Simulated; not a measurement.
BaO2, 3 atoms in the cell. The structure is tetragonal, space group I4/mmm (No. 139). The conventional cell has a = 3.802 Å, b = 3.802 Å, c = 6.779 Å, α = 90.00°, β = 90.00°, γ = 90.00°. Around Ba (site symmetry 4/mmm) lie 10 O at 2.65 to 2.79 Å. O (site symmetry 4mm) has 1 O at 1.48 Å as nearest neighbours. 

```yaml
Program: an electronic-structure code
Task: band structure
Functional: PBEsol
Potentials_or_basis: built-in PAW
Cutoff: "420 eV (not typed: the program's choice for these potentials)"
k_mesh: 7 × 7 × 7
Occupations: fermi-dirac, width 0.05 eV
Spin: spin-orbit coupling, no magnetisation
Path: "[[\"G\", \"X\", \"Y\", \"S\", \"G\", \"Z\", \"S1\", \"N\", \"P\", \"Y1\", \"Z\"], [\"X\", \"P\"]]"
Points_for_each_segment_of_the_path: 14
```

Potentials or basis: built-in PAW.

Launch:

```sh
$ dft run input.yaml --threads 2 --pin off --max-ram 5632MiB --backend cpu --events-out ev --progress --plain --runs-dir out
```

Hardware: 2 threads of Arm Neoverse V2 (shared host).

Task: How long does it take, and how much memory?

Result: Wall time 30 s on 2 threads of Arm Neoverse V2 (shared host), peak memory 0.49 GiB. Counts: scf iterations 8, plane waves 959, k points 40, bands 29.
